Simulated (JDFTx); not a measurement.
# YN (Fm-3m) in JDFTx: single point with LDA

Aim: the single point of YN with LDA.

All numbers are computed with JDFTx 1.7.0 (patched build); they aren't measurements. Logs are shortened: lines on timing, memory, paths and dates and some standing lists are left out, and cuts for length are marked. The log counts tension as positive stress, the text compression.

**1. The crystal as given**

Symmetry: Fm-3m, No. 225, cubic system. The conventional cell has a = 4.877 Å, b = 4.877 Å, c = 4.877 Å, α = 90.00°, β = 90.00°, γ = 90.00°. Y (site symmetry m-3m) is surrounded by 6 N at 2.44 Å. Around N (site symmetry m-3m) lie 6 Y at 2.44 Å.

**2. Single point, LDA**

YN.in

```
lattice \
    0.0000000000     2.4385000000     2.4385000000 \
    2.4385000000     0.0000000000     2.4385000000 \
    2.4385000000     2.4385000000     0.0000000000
latt-scale 1.889726124626 1.889726124626 1.889726124626
coords-type Lattice
ion Y      0.0000000000     0.0000000000     0.0000000000 1
ion N      0.5000000000     0.5000000000     0.5000000000 1

ion-species pseudo/Y.upf
ion-species pseudo/N.upf
elec-cutoff 42 336
elec-ex-corr lda-PW
kpoint-folding 9 9 9
elec-smearing Gauss 0.00036749322
elec-n-bands 14
electronic-SCF nIterations 100 energyDiffThreshold 1e-09
electronic-minimize nIterations 30 energyDiffThreshold 1e-7
converge-empty-states yes
forces-output-coords Cartesian

dump-name run.$VAR
dump End Ecomponents EigStats BandEigs Kpoints Forces Stress ElecDensity Dtot KEdensity
```

Potentials or basis: PseudoDojo-SR-LDA-0.4.1-standard with smoothed tails.

Run with:

```
$ jdftx -c 1 -i YN.in -o YN.out
```

Standard output:

```text
*************** JDFTx 1.7.0 (patched build) ***************

Input parsed successfully to the following command list (including defaults):
[... the input with its defaults ...]

---------- Setting up symmetries ----------

Found 48 point-group symmetries of the bravais lattice
Found 48 space-group symmetries with basis
Applied RMS atom displacement 0 bohrs to make symmetries exact.

---------- Initializing the Grid ----------
R =
[            0       4.6081       4.6081  ]
[       4.6081            0       4.6081  ]
[       4.6081       4.6081            0  ]
unit cell volume = 195.702
G =
[  -0.681755   0.681755   0.681755  ]
[   0.681755  -0.681755   0.681755  ]
[   0.681755   0.681755  -0.681755  ]
Minimum fftbox size, Smin = [  56  56  56  ]
Chosen fftbox size, S = [  56  56  56  ]

---------- Initializing tighter grid for wavefunction operations ----------
R =
[            0       4.6081       4.6081  ]
[       4.6081            0       4.6081  ]
[       4.6081       4.6081            0  ]
unit cell volume = 195.702
G =
[  -0.681755   0.681755   0.681755  ]
[   0.681755  -0.681755   0.681755  ]
[   0.681755   0.681755  -0.681755  ]
Minimum fftbox size, Smin = [  40  40  40  ]
Chosen fftbox size, S = [  40  40  40  ]

---------- Exchange Correlation functional ----------
Initalized Slater LDA exchange.
Initalized Perdew-Wang LDA correlation.

---------- Setting up pseudopotentials ----------
Width of ionic core gaussian charges (only for fluid interactions / plotting) set to 0

Reading pseudopotential file 'pseudo/Y.upf':
  'Y' pseudopotential, 'SLA  PW   NOGX NOGC' functional
  Generated using ONCVPSP code by D. R. Hamann
  11 valence electrons, 4 orbitals, 6 projectors, 1001 radial grid points, with lMax = 2
    4S    l: 0   occupation:  2.0   eigenvalue: -1.763886
    4P    l: 1   occupation:  6.0   eigenvalue: -1.027036
    4D    l: 2   occupation:  1.0   eigenvalue: -0.097162
    5S    l: 0   occupation:  2.0   eigenvalue: -0.155421
  Core radius for overlap checks: 1.53 bohrs.

Reading pseudopotential file 'pseudo/N.upf':
  'N' pseudopotential, 'SLA  PW   NOGX NOGC' functional
  Generated using ONCVPSP code by D. R. Hamann
  5 valence electrons, 2 orbitals, 4 projectors, 1001 radial grid points, with lMax = 1
    2S    l: 0   occupation:  2.0   eigenvalue: -0.676963
    2P    l: 1   occupation:  3.0   eigenvalue: -0.266038
  Core radius for overlap checks: 1.31 bohrs.

Initialized 2 species with 2 total atoms.

Folded 1 k-points by 9x9x9 to 729 k-points.

---------- Setting up k-points, bands, fillings ----------
Reduced to 35 k-points under symmetry.
Computing the number of bands and number of electrons
Calculating initial fillings.
nElectrons:  16.000000   nBands: 14   nStates: 35

----- Setting up reduced wavefunction bases (one per k-point) -----
average nbasis = 2544.660 , ideal nbasis = 2544.268

---------- Setting up ewald sum ----------
Optimum gaussian width for ewald sums = 2.092918 bohr.
Real space sum over 1331 unit cells with max indices [  5  5  5  ]
Reciprocal space sum over 2197 terms with max indices [  6  6  6  ]

---------- Allocating electronic variables ----------
Initializing wave functions:  linear combination of atomic orbitals
Y pseudo-atom occupations:   s ( 2 2 )  p ( 6 )  d ( 1 )
N pseudo-atom occupations:   s ( 2 )  p ( 3 )
	FillingsUpdate:  mu: +0.552047161  nElectrons: 16.000000
LCAOMinimize: Iter:   0  F: -48.5236863574451007  |grad|_K:  1.338e-02  alpha:  1.000e+00
	FillingsUpdate:  mu: +0.517304831  nElectrons: 16.000000
LCAOMinimize: Iter:   1  F: -48.7553662274882313  |grad|_K:  4.593e-03  alpha:  2.116e-01  linmin: -4.513e-01  cgtest:  8.187e-01
LCAOMinimize: Encountered beta<0, resetting CG.
[... 14 lines of inner loops ...]
LCAOMinimize: 	Predicted alpha/alphaT>3.000000, increasing alphaT to 8.231224e-01.
	FillingsUpdate:  mu: +0.458543755  nElectrons: 16.000000
LCAOMinimize: Iter:   7  F: -48.7771654672865509  |grad|_K:  4.986e-08  alpha:  8.462e-01  linmin:  1.407e-03  cgtest: -3.886e-02
LCAOMinimize: Converged (|Delta F|<1.000000e-06 for 2 iters).

-------- Electronic minimization -----------
Will mix electronic density at each iteration.
	FillingsUpdate:  mu: +0.458543755  nElectrons: 16.000000
	FillingsUpdate:  mu: +0.446425075  nElectrons: 16.000000
SCF: Cycle:  0   F: -48.813052853965644   dF: -3.589e-02   |Residual|: 7.846e-02   |deigs|: 2.205e-02
	FillingsUpdate:  mu: +0.443541081  nElectrons: 16.000000
SCF: Cycle:  1   F: -48.816621109467150   dF: -3.568e-03   |Residual|: 2.488e-02   |deigs|: 8.930e-03
	FillingsUpdate:  mu: +0.443272401  nElectrons: 16.000000
SCF: Cycle:  2   F: -48.817743640674543   dF: -1.123e-03   |Residual|: 1.667e-02   |deigs|: 4.185e-03
	FillingsUpdate:  mu: +0.442088157  nElectrons: 16.000000
SCF: Cycle:  3   F: -48.817833497257887   dF: -8.986e-05   |Residual|: 2.708e-03   |deigs|: 2.792e-03
	FillingsUpdate:  mu: +0.442339781  nElectrons: 16.000000
SCF: Cycle:  4   F: -48.817834538537170   dF: -1.041e-06   |Residual|: 1.391e-03   |deigs|: 5.196e-04
	FillingsUpdate:  mu: +0.442217183  nElectrons: 16.000000
SCF: Cycle:  5   F: -48.817835481091507   dF: -9.426e-07   |Residual|: 1.840e-04   |deigs|: 2.138e-04
	FillingsUpdate:  mu: +0.442224472  nElectrons: 16.000000
SCF: Cycle:  6   F: -48.817835503542213   dF: -2.245e-08   |Residual|: 7.450e-05   |deigs|: 1.090e-05
	FillingsUpdate:  mu: +0.442228065  nElectrons: 16.000000
SCF: Cycle:  7   F: -48.817835506287864   dF: -2.746e-09   |Residual|: 1.919e-05   |deigs|: 8.214e-06
	FillingsUpdate:  mu: +0.442229855  nElectrons: 16.000000
SCF: Cycle:  8   F: -48.817835506871376   dF: -5.835e-10   |Residual|: 5.958e-06   |deigs|: 6.241e-06
	FillingsUpdate:  mu: +0.442230555  nElectrons: 16.000000
SCF: Cycle:  9   F: -48.817835506944760   dF: -7.338e-11   |Residual|: 5.848e-06   |deigs|: 5.302e-06
SCF: Converged (|Delta E|<1.000000e-09 for 2 iters).

Setting wave functions to eigenvectors of Hamiltonian
Converging empty states (this may take a while): |deigs|: 3.062e-04

# Stress tensor in Cartesian coordinates [Eh/a0^3]:
[  0.000201742            0            0  ]
[            0  0.000201742            0  ]
[            0            0  0.000201742  ]

# Ionic positions in lattice coordinates:
ion Y   0.000000000000000   0.000000000000000   0.000000000000000 1
ion N   0.500000000000000   0.500000000000000   0.500000000000000 1

# Forces in Cartesian coordinates:
force Y  -0.000000000000000   0.000000000000000  -0.000000000000000 1
force N   0.000000000000000   0.000000000000000  -0.000000000000000 1

# Energy components:
   Eewald =      -42.8192187373093418
       EH =        6.2369676088636936
     Eloc =      -25.5711320849351225
      Enl =        3.2444962072289303
      Exc =      -11.0128628001915523
 Exc_core =        2.5445924176390995
       KE =       18.5593218817680992
-------------------------------------
     Etot =      -48.8178355069362055
       TS =        0.0000000000085584
-------------------------------------
        F =      -48.8178355069447605

IonicMinimize: Iter:   0  F: -48.817835506944760  |grad|_K:  1.282e-41
IonicMinimize: Converged (|grad|_K<1.000000e-04).

#--- Lowdin population analysis ---
# oxidation-state Y +0.774
# oxidation-state N -0.728

Dumping 'run.eigStats' ...
	eMin: -1.053289 at state 0 ( [ +0.000000 +0.000000 +0.000000 ] spin 0 )
	HOMO: +0.439587 at state 0 ( [ +0.000000 +0.000000 +0.000000 ] spin 0 )
	mu  : +0.442229
	LUMO: +0.444939 at state 23 ( [ +0.000000 +0.444444 +0.444444 ] spin 0 )
	eMax: +0.888361 at state 34 ( [ +0.222222 +0.444444 -0.333333 ] spin 0 )
	HOMO-LUMO gap: +0.005353
	Optical gap  : +0.020187 at state 23 ( [ +0.000000 +0.444444 +0.444444 ] spin 0 )
Done!
```

It took 67 s on 1 thread of Intel Xeon Platinum 8375C at 2.90GHz (Ice Lake), shared host; peak memory 0.11 GiB.

Results:

```yaml
Free_energy: -1328.4010 eV
Pressure: -5.9 GPa
Band_gap_on_the_k_mesh: 0.15 eV, indirect (least direct gap 0.55 eV)
Loewdin_charges: Y +0.77; N -0.73 e
```

Caveat: an odd mesh through Γ misses points on the zone boundary, where band edges often lie.
